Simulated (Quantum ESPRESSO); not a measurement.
# TiRh (Pm-3m) in Quantum ESPRESSO: settings compared, part 2 of 2

Quantum ESPRESSO 7.5.

## 3. Energy-loss spectrum, PBE (cell strained at random at fixed volume)

pw.in

```
&CONTROL
  calculation = 'scf'
  prefix = 'pwscf'
  outdir = './tmp'
  pseudo_dir = './pseudo'
  tprnfor = .true.
  tstress = .true.
  disk_io = 'low'
/
&SYSTEM
  ibrav = 0
  celldm(1) = 8
  nat = 2
  ntyp = 2
  ecutwfc = 35
  nbnd = 22
  occupations = 'smearing'
  smearing = 'mv'
  degauss = 0.01469973
/
&ELECTRONS
  conv_thr = 4d-10
  electron_maxstep = 120
  mixing_beta = 0.05
/
ATOMIC_SPECIES
Rh   102.9055 Rh_ONCV_PBE-1.2.upf
Ti    47.8670 Ti_ONCV_PBE-1.2.upf
CELL_PARAMETERS alat
  0.7260096279362  -0.0050772216653   0.0002159012097
 -0.0050772216653   0.7320600585557   0.0058378364305
  0.0002159012097   0.0058378364305   0.7497979728245
ATOMIC_POSITIONS crystal
Rh     0.0000000000    0.0000000000    0.0000000000
Ti     0.5000000000    0.5000000000    0.5000000000
K_POINTS automatic
6 6 6 1 1 1
```

scf2.in

```
&CONTROL
  calculation = 'scf'
  prefix = 'pwscf'
  outdir = './tmp'
  pseudo_dir = './pseudo'
  tprnfor = .true.
  tstress = .true.
  disk_io = 'low'
/
&SYSTEM
  ibrav = 0
  celldm(1) = 8
  nat = 2
  ntyp = 2
  ecutwfc = 35
  nbnd = 22
  occupations = 'smearing'
  smearing = 'mv'
  degauss = 0.01469973
/
&ELECTRONS
  conv_thr = 1d-11
  electron_maxstep = 120
  mixing_beta = 0.05
  startingpot = 'file'
  startingwfc = 'file'
/
ATOMIC_SPECIES
Rh   102.9055 Rh_ONCV_PBE-1.2.upf
Ti    47.8670 Ti_ONCV_PBE-1.2.upf
CELL_PARAMETERS alat
  0.7260096279362  -0.0050772216653   0.0002159012097
 -0.0050772216653   0.7320600585557   0.0058378364305
  0.0002159012097   0.0058378364305   0.7497979728245
ATOMIC_POSITIONS crystal
Rh     0.0000000000    0.0000000000    0.0000000000
Ti     0.5000000000    0.5000000000    0.5000000000
K_POINTS automatic
6 6 6 1 1 1
```

eels.in

```
&LR_INPUT
  prefix = 'pwscf'
  outdir = './tmp'
  restart_step = 5000
  restart = .false.
/
&LR_CONTROL
  calculator = 'lanczos'
  approximation = 'TDDFT'
  q1 = 0.4042616107
  q2 = 0
  q3 = 0
  itermax = 400
/
```

spectrum.in

```
&LR_INPUT
  prefix = 'pwscf'
  outdir = './tmp'
  eels = .true.
  itermax0 = 400
  itermax = 20000
  extrapolation = 'osc'
  epsil = 0.05
  units = 1
  start = 0
  end = 40
  increment = 0.2
/
```

spectrum_short.in

```
&LR_INPUT
  prefix = 'pwscf'
  outdir = './tmp'
  eels = .true.
  itermax0 = 266
  itermax = 20000
  extrapolation = 'osc'
  epsil = 0.05
  units = 1
  start = 0
  end = 40
  increment = 0.2
/
```

Potentials or basis: SG15 PBE 1.2.

Run with:

```console
> OMP_NUM_THREADS=1 pw.x -in pw.in > pw.out
> OMP_NUM_THREADS=1 pw.x -in scf2.in > scf2.out
> OMP_NUM_THREADS=1 turbo_eels.x -in eels.in > eels.out
> OMP_NUM_THREADS=1 turbo_spectrum.x -in spectrum.in > spectrum.out
> OMP_NUM_THREADS=1 turbo_spectrum.x -in spectrum_short.in > spectrum_short.out
```

pw.out:

```text
This program is part of the open-source Quantum ESPRESSO suite
     for quantum simulation of materials; please cite
[... 9 lines left out ...]
     --------------------
     sticks:   dense  smooth     PW     G-vecs:    dense   smooth      PW
     Sum         375     375    121                 5705     5705    1031

     Using Slab Decomposition

     bravais-lattice index     =            0
     lattice parameter (alat)  =       8.0000  a.u.
     unit-cell volume          =     204.0118 (a.u.)^3
     number of atoms/cell      =            2
     number of atomic types    =            2
     number of electrons       =        29.00
     number of Kohn-Sham states=           22
     kinetic-energy cutoff     =      35.0000  Ry
     charge density cutoff     =     140.0000  Ry
     scf convergence threshold =      4.0E-10
     mixing beta               =       0.0500
     number of iterations used =            8  plain     mixing
     Exchange-correlation= PBE
                           (   1   4   3   4   0   0   0)

     celldm(1)=   8.000000  celldm(2)=   0.000000  celldm(3)=   0.000000
     celldm(4)=   0.000000  celldm(5)=   0.000000  celldm(6)=   0.000000

     crystal axes: (cart. coord. in units of alat)
               a(1) = (   0.726010  -0.005077   0.000216 )
               a(2) = (  -0.005077   0.732060   0.005838 )
               a(3) = (   0.000216   0.005838   0.749798 )

     reciprocal axes: (cart. coord. in units 2 pi/alat)
               b(1) = (  1.377459  0.009557 -0.000471 )
               b(2) = (  0.009557  1.366159 -0.010640 )
               b(3) = ( -0.000471 -0.010640  1.333776 )

     PseudoPot. # 1 for Rh read from file:
     Rh_ONCV_PBE-1.2.upf
     Pseudo is Norm-conserving, Zval = 17.0
     Generated using ONCVPSP code by D. R. Hamann
     Using radial grid of  602 points,  6 beta functions with:
                l(1) =   0
                l(2) =   0
                l(3) =   1
                l(4) =   1
                l(5) =   2
                l(6) =   2

     PseudoPot. # 2 for Ti read from file:
     Ti_ONCV_PBE-1.2.upf
     Pseudo is Norm-conserving, Zval = 12.0
     Generated using ONCVPSP code by D. R. Hamann
     Using radial grid of  602 points,  6 beta functions with:
                l(1) =   0
                l(2) =   0
                l(3) =   1
                l(4) =   1
                l(5) =   2
                l(6) =   2

     atomic species   valence    mass     pseudopotential
     Rh               17.00   102.90550     Rh( 1.00)
     Ti               12.00    47.86700     Ti( 1.00)

      2 Sym. Ops., with inversion, found

   Cartesian axes

     site n.     atom                  positions (alat units)
         1        Rh     tau(   1) = (   0.0000000   0.0000000   0.0000000  )
         2        Ti     tau(   2) = (   0.3605742   0.3664103   0.3779259  )

     number of k points=   108  Marzari-Vanderbilt smearing, width (Ry)=  0.0147

     Number of k-points >= 100: set verbosity='high' to print them.

     Dense  grid:     5705 G-vectors     FFT dimensions: (  24,  24,  24)

     Initial potential from superposition of free atoms

     starting charge      28.8384, renormalised to      29.0000
     Starting wfcs are random

     Self-consistent Calculation

     iteration #  1     ecut=    35.00 Ry     beta= 0.05
     Davidson diagonalization with overlap
     ethr =  1.00E-02,  avg # of iterations =  8.8

     total energy              =    -332.63180697 Ry
     estimated scf accuracy    <       0.48187950 Ry
[... 106 lines left out ...]
     iteration # 17     ecut=    35.00 Ry     beta= 0.05
     Davidson diagonalization with overlap
     ethr =  1.56E-11,  avg # of iterations =  2.0

     End of self-consistent calculation

     Number of k-points >= 100: set verbosity='high' to print the bands.

     the Fermi energy is    18.9479 ev

!    total energy              =    -332.58226463 Ry
     estimated scf accuracy    <          3.2E-10 Ry
     smearing contrib. (-TS)   =      -0.00193960 Ry
     internal energy E=F+TS    =    -332.58032503 Ry

     The total energy is F=E-TS. E is the sum of the following terms:
     one-electron contribution =     -92.78961607 Ry
     hartree contribution      =      60.76861175 Ry
     xc contribution           =     -36.30484168 Ry
     ewald contribution        =    -264.25447903 Ry

     convergence has been achieved in  17 iterations

     Forces acting on atoms (cartesian axes, Ry/au):

     atom    1 type  1   force =     0.00000000    0.00000000    0.00000000
     atom    2 type  2   force =     0.00000000    0.00000000    0.00000000

     Total force =     0.000000     Total SCF correction =     0.000000

     Computing stress (Cartesian axis) and pressure

          total   stress  (Ry/bohr**3)                   (kbar)     P=     -108.24
  -0.00084958   0.00005135  -0.00000444         -124.98        7.55       -0.65
   0.00005135  -0.00081262  -0.00005986            7.55     -119.54       -8.81
  -0.00000444  -0.00005986  -0.00054527           -0.65       -8.81      -80.21

=------------------------------------------------------------------------------=
   JOB DONE.
=------------------------------------------------------------------------------=
```

Run time: 14 min. Hardware: 1 thread of Arm Neoverse V1, shared host; peak memory 0.59 GiB.

The run converged, but some of its settings lie outside the range that counts as converged (typed here: ecut_scale = 0.5; mixing_beta = 0.05), so its numbers aren't taken as properties of the crystal.

Results:

* Free energy: -4525.0122 eV
* Pressure: -10.8 GPa
* Band gap on the k mesh: none (metal or under the smearing width)
* Peak of the energy-loss function: 22.6 eV

Caveat: the k mesh is coarse; the cutoff lies well under what these potentials need, so the values aren't converged.

## 4. Phonons, LDA

pw.in

```
&CONTROL
  calculation = 'scf'
  prefix = 'pwscf'
  outdir = './tmp'
  pseudo_dir = './pseudo'
  tprnfor = .true.
  tstress = .true.
  disk_io = 'low'
/
&SYSTEM
  ibrav = 0
  nat = 2
  ntyp = 2
  ecutwfc = 45
  ecutrho = 360
  nbnd = 21
  occupations = 'smearing'
  smearing = 'mv'
  degauss = 0.01469973
/
&ELECTRONS
  conv_thr = 4d-10
  electron_maxstep = 120
  mixing_beta = 0.5
/
ATOMIC_SPECIES
Rh   102.9055 rh_lda_v1.4.uspp.F.UPF
Ti    47.8670 ti_lda_v1.4.uspp.F.UPF
CELL_PARAMETERS angstrom
   3.1152020000    0.0000000000    0.0000000000
   0.0000000000    3.1152020000    0.0000000000
   0.0000000000    0.0000000000    3.1152020000
ATOMIC_POSITIONS crystal
Rh     0.0000000000    0.0000000000    0.0000000000
Ti     0.5000000000    0.5000000000    0.5000000000
K_POINTS automatic
6 6 6 0 0 0
```

relax.in

```
&CONTROL
  calculation = 'vc-relax'
  prefix = 'pwscf'
  outdir = './tmp'
  pseudo_dir = './pseudo'
  tprnfor = .true.
  tstress = .true.
  disk_io = 'low'
  nstep = 40
  forc_conv_thr = 0.0001
  etot_conv_thr = 1d-06
/
&SYSTEM
  ibrav = 0
  nat = 2
  ntyp = 2
  ecutwfc = 45
  ecutrho = 360
  nbnd = 21
  occupations = 'smearing'
  smearing = 'mv'
  degauss = 0.01469973
/
&ELECTRONS
  conv_thr = 4d-10
  electron_maxstep = 120
  mixing_beta = 0.5
/
&IONS
  ion_dynamics = 'bfgs'
/
&CELL
  cell_dynamics = 'bfgs'
  press = 0
  press_conv_thr = 0.2
/
ATOMIC_SPECIES
Rh   102.9055 rh_lda_v1.4.uspp.F.UPF
Ti    47.8670 ti_lda_v1.4.uspp.F.UPF
CELL_PARAMETERS angstrom
   3.1152020000    0.0000000000    0.0000000000
   0.0000000000    3.1152020000    0.0000000000
   0.0000000000    0.0000000000    3.1152020000
ATOMIC_POSITIONS crystal
Rh     0.0000000000    0.0000000000    0.0000000000
Ti     0.5000000000    0.5000000000    0.5000000000
K_POINTS automatic
6 6 6 0 0 0
```

scf2.in

```
&CONTROL
  calculation = 'scf'
  prefix = 'pwscf'
  outdir = './tmp'
  pseudo_dir = './pseudo'
  tprnfor = .true.
  tstress = .true.
  disk_io = 'low'
/
&SYSTEM
  ibrav = 0
  nat = 2
  ntyp = 2
  ecutwfc = 45
  ecutrho = 360
  nbnd = 21
  occupations = 'smearing'
  smearing = 'mv'
  degauss = 0.01469973
/
&ELECTRONS
  conv_thr = 1d-13
  electron_maxstep = 120
  mixing_beta = 0.5
  startingpot = 'file'
  startingwfc = 'file'
/
ATOMIC_SPECIES
Rh   102.9055 rh_lda_v1.4.uspp.F.UPF
Ti    47.8670 ti_lda_v1.4.uspp.F.UPF
CELL_PARAMETERS angstrom
   3.0474879904    0.0000000000    0.0000000000
   0.0000000000    3.0474879904    0.0000000000
   0.0000000000    0.0000000000    3.0474879904
ATOMIC_POSITIONS crystal
Rh     0.0000000000    0.0000000000    0.0000000000
Ti     0.5000000000    0.5000000000    0.5000000000
K_POINTS automatic
6 6 6 0 0 0
```

ph.in

```
phonons of TiRh
&INPUTPH
  prefix = 'pwscf'
  outdir = './tmp'
  tr2_ph = 1d-18
  fildyn = 'dyn'
  niter_ph = 90
  alpha_mix(1) = 0.4
/
0.0000000000 0.0000000000 0.0000000000
```

dynmat.in

```
&INPUT
  fildyn = 'dyn'
  asr = 'crystal'
  filout = 'dynmat.disp'
  fileig = 'dynmat.eig'
/
```

Potentials or basis: GBRV 1.5 LDA.

Run with:

```console
> OMP_NUM_THREADS=1 pw.x -in pw.in > pw.out
> OMP_NUM_THREADS=1 pw.x -in relax.in > relax.out
> OMP_NUM_THREADS=1 pw.x -in scf2.in > scf2.out
> OMP_NUM_THREADS=1 ph.x -in ph.in > ph.out
> OMP_NUM_THREADS=1 dynmat.x -in dynmat.in > dynmat.out
```

pw.out:

```text
This program is part of the open-source Quantum ESPRESSO suite
     for quantum simulation of materials; please cite
[... 9 lines left out ...]
     --------------------
     sticks:   dense  smooth     PW     G-vecs:    dense   smooth      PW
     Sum         989     497    161                23583     8385    1551

     Using Slab Decomposition

     bravais-lattice index     =            0
     lattice parameter (alat)  =       5.8869  a.u.
     unit-cell volume          =     204.0118 (a.u.)^3
     number of atoms/cell      =            2
     number of atomic types    =            2
     number of electrons       =        27.00
     number of Kohn-Sham states=           21
     kinetic-energy cutoff     =      45.0000  Ry
     charge density cutoff     =     360.0000  Ry
     scf convergence threshold =      4.0E-10
     mixing beta               =       0.5000
     number of iterations used =            8  plain     mixing
     Exchange-correlation=  SLA  PZ   NOGX NOGC
                           (   1   1   0   0   0   0   0)

     celldm(1)=   5.886879  celldm(2)=   0.000000  celldm(3)=   0.000000
     celldm(4)=   0.000000  celldm(5)=   0.000000  celldm(6)=   0.000000

     crystal axes: (cart. coord. in units of alat)
               a(1) = (   1.000000   0.000000   0.000000 )
               a(2) = (   0.000000   1.000000   0.000000 )
               a(3) = (   0.000000   0.000000   1.000000 )

     reciprocal axes: (cart. coord. in units 2 pi/alat)
               b(1) = (  1.000000  0.000000  0.000000 )
               b(2) = (  0.000000  1.000000  0.000000 )
               b(3) = (  0.000000  0.000000  1.000000 )

     PseudoPot. # 1 for Rh read from file:
     rh_lda_v1.4.uspp.F.UPF
     Pseudo is Ultrasoft + core correction, Zval = 15.0
     Generated by new atomic code, or converted to UPF format
     Using radial grid of  969 points,  7 beta functions with:
                l(1) =   0
                l(2) =   0
                l(3) =   1
                l(4) =   1
                l(5) =   2
                l(6) =   2
                l(7) =   2
     Q(r) pseudized with  8 coefficients,  rinner =    1.200   1.200   1.200
                                                       1.200   1.200

     PseudoPot. # 2 for Ti read from file:
     ti_lda_v1.4.uspp.F.UPF
     Pseudo is Ultrasoft + core correction, Zval = 12.0
     Generated by new atomic code, or converted to UPF format
     Using radial grid of  851 points,  6 beta functions with:
                l(1) =   0
                l(2) =   0
                l(3) =   1
                l(4) =   1
                l(5) =   2
                l(6) =   2
     Q(r) pseudized with  6 coefficients,  rinner =    1.000   1.000   1.000
                                                       1.000   1.000

     atomic species   valence    mass     pseudopotential
     Rh               15.00   102.90550     Rh( 1.00)
     Ti               12.00    47.86700     Ti( 1.00)

     48 Sym. Ops., with inversion, found

   Cartesian axes

     site n.     atom                  positions (alat units)
         1        Rh     tau(   1) = (   0.0000000   0.0000000   0.0000000  )
         2        Ti     tau(   2) = (   0.5000000   0.5000000   0.5000000  )

     number of k points=    20  Marzari-Vanderbilt smearing, width (Ry)=  0.0147
                       cart. coord. in units 2pi/alat
        k(    1) = (   0.0000000   0.0000000   0.0000000), wk =   0.0092593
        k(    2) = (   0.0000000   0.0000000   0.1666667), wk =   0.0555556
        k(    3) = (   0.0000000   0.0000000   0.3333333), wk =   0.0555556
        k(    4) = (   0.0000000   0.0000000  -0.5000000), wk =   0.0277778
        k(    5) = (   0.0000000   0.1666667   0.1666667), wk =   0.1111111
        k(    6) = (   0.0000000   0.1666667   0.3333333), wk =   0.2222222
[... 12 lines left out ...]
        k(   19) = (   0.3333333  -0.5000000  -0.5000000), wk =   0.0555556
        k(   20) = (  -0.5000000  -0.5000000  -0.5000000), wk =   0.0092593

     Dense  grid:    23583 G-vectors     FFT dimensions: (  36,  36,  36)

     Smooth grid:     8385 G-vectors     FFT dimensions: (  25,  25,  25)

     Check: negative core charge=   -0.000008

     Initial potential from superposition of free atoms

     starting charge      25.4999, renormalised to      27.0000

     negative rho (up, down):  5.599E-02 0.000E+00
     Starting wfcs are   22 randomized atomic wfcs

     Self-consistent Calculation

     iteration #  1     ecut=    45.00 Ry     beta= 0.50
     Davidson diagonalization with overlap
     ethr =  1.00E-02,  avg # of iterations =  2.5

     negative rho (up, down):  6.171E-02 0.000E+00
[... 148 lines left out ...]
     iteration # 18     ecut=    45.00 Ry     beta= 0.50
     Davidson diagonalization with overlap
     ethr =  6.07E-12,  avg # of iterations =  1.6

     negative rho (up, down):  5.525E-02 0.000E+00

     End of self-consistent calculation

          k = 0.0000 0.0000 0.0000 (  1021 PWs)   bands (ev):

   -39.4956 -29.1078 -29.1078 -29.1078 -15.9385 -15.9385 -15.9385  10.0685
    12.4135  12.4135  15.2145  15.2145  15.2145  18.2786  18.2786  19.9353
    19.9353  19.9353  26.0682  26.0682  26.0682
[... 105 lines left out ...]
   -39.4445 -29.1782 -29.1782 -29.1540 -16.1051 -16.1051 -16.0580  13.2405
    13.6522  13.6522  14.4889  16.1245  16.1245  16.7603  17.2841  19.4773
    19.8438  24.1629  24.1629  25.2878  26.5330

          k =-0.5000-0.5000-0.5000 (  1064 PWs)   bands (ev):

   -39.4398 -29.1749 -29.1749 -29.1749 -16.1058 -16.1058 -16.1058  13.5710
    13.5710  13.5710  15.7199  15.7199  15.7199  16.7759  16.7759  19.8605
    19.8605  25.4410  26.9264  26.9264  26.9265

     the Fermi energy is    17.4617 ev

!    total energy              =    -290.68745292 Ry
     estimated scf accuracy    <          1.0E-11 Ry
     smearing contrib. (-TS)   =      -0.00043291 Ry
     internal energy E=F+TS    =    -290.68702002 Ry

     The total energy is F=E-TS. E is the sum of the following terms:
     one-electron contribution =     -66.02997978 Ry
     hartree contribution      =      49.88080687 Ry
     xc contribution           =     -47.65025366 Ry
     ewald contribution        =    -226.88759345 Ry

     convergence has been achieved in  18 iterations

     negative rho (up, down):  5.525E-02 0.000E+00

     Forces acting on atoms (cartesian axes, Ry/au):

     atom    1 type  1   force =     0.00000000    0.00000000    0.00000000
     atom    2 type  2   force =     0.00000000    0.00000000    0.00000000

     Total force =     0.000000     Total SCF correction =     0.000000

     Computing stress (Cartesian axis) and pressure

     negative rho (up, down):  5.525E-02 0.000E+00
          total   stress  (Ry/bohr**3)                   (kbar)     P=     -127.47
  -0.00086654   0.00000000   0.00000000         -127.47        0.00        0.00
   0.00000000  -0.00086654   0.00000000            0.00     -127.47        0.00
   0.00000000   0.00000000  -0.00086654            0.00        0.00     -127.47

=------------------------------------------------------------------------------=
   JOB DONE.
=------------------------------------------------------------------------------=
```

relax.out:

```text
This program is part of the open-source Quantum ESPRESSO suite
     for quantum simulation of materials; please cite
[... 9 lines left out ...]
     --------------------
     sticks:   dense  smooth     PW     G-vecs:    dense   smooth      PW
     Sum         989     497    161                23583     8385    1551
[... 1385 lines left out ...]
  -0.00000106   0.00000000   0.00000000           -0.16        0.00        0.00
   0.00000000  -0.00000106   0.00000000            0.00       -0.16        0.00
   0.00000000   0.00000000  -0.00000106            0.00        0.00       -0.16

=------------------------------------------------------------------------------=
   JOB DONE.
=------------------------------------------------------------------------------=
```

It took 3.1 min on 1 thread of Arm Neoverse V1, shared host; peak memory 0.16 GiB.

Results:

| Quantity | Value |
| --- | --- |
| Free energy | -3955.0852 eV |
| Relaxed volume | 14.15 Å³/atom |
| Relaxed cell | a = 3.047 Å, b = 3.047 Å, c = 3.047 Å, α = 90.00°, β = 90.00°, γ = 90.00° |
| Space group after relaxing (to 0.05 Å) | Pm-3m (No. 221) |
| Pressure after relaxing | 0.0 GPa |
| Band gap on the k mesh | none (metal or under the smearing width) |
| Highest phonon frequency at Γ | 191 cm⁻¹ |

Step by step:
| step | energy change (eV) | largest force (eV/Å) | pressure (GPa) | volume (Å³) |
| --- | --- | --- | --- | --- |
| 1 | 0.0000 | 0.0000 | -12.75 | 30.23 |
| 2 | -0.0811 | 0.0000 | -0.04 | 28.31 |
| 3 | -0.0811 | 0.0000 | 0.00 | 28.30 |

Final structure:
```yaml
crystal:
  lattice:
    - [3.04749, 0.00000, 0.00000]
    - [0.00000, 3.04749, 0.00000]
    - [0.00000, 0.00000, 3.04749]
  atoms:
    - { symbol: Rh, position: [0.00000, 0.00000, 0.00000] }
    - { symbol: Ti, position: [0.50000, 0.50000, 0.50000] }
```

Levels at points of the mesh, in eV from the Fermi level:
| k point | band 11 | band 12 | band 13 | band 14 | band 15 | band 16 |
| --- | --- | --- | --- | --- | --- | --- |
| (0.00, 0.00, 0.00) | -2.45 | -2.45 | -2.45 | 0.88 | 0.88 | 2.71 |
| (0.00, 0.00, -0.50) | -2.74 | -2.74 | -1.73 | -1.23 | 0.32 | 0.32 |
| (0.00, -0.50, -0.50) | -3.86 | -0.80 | 0.02 | 0.89 | 0.89 | 1.31 |
| (-0.50, -0.50, -0.50) | -1.91 | -1.91 | -1.91 | -0.73 | -0.73 | 2.63 |

Phonon frequencies in cm⁻¹ (negative: imaginary):
```csv
q point,frequencies
"(0.000, 0.000, 0.000)",-7 -7 -7 191 191 191
```

Optical modes at Γ, degenerate ones joined:
```
cm⁻¹  components  symmetry  active in
 191           3       T1u         IR
```

Caveat: the k mesh is coarse; the mesh is thin for the phonons of a metal.
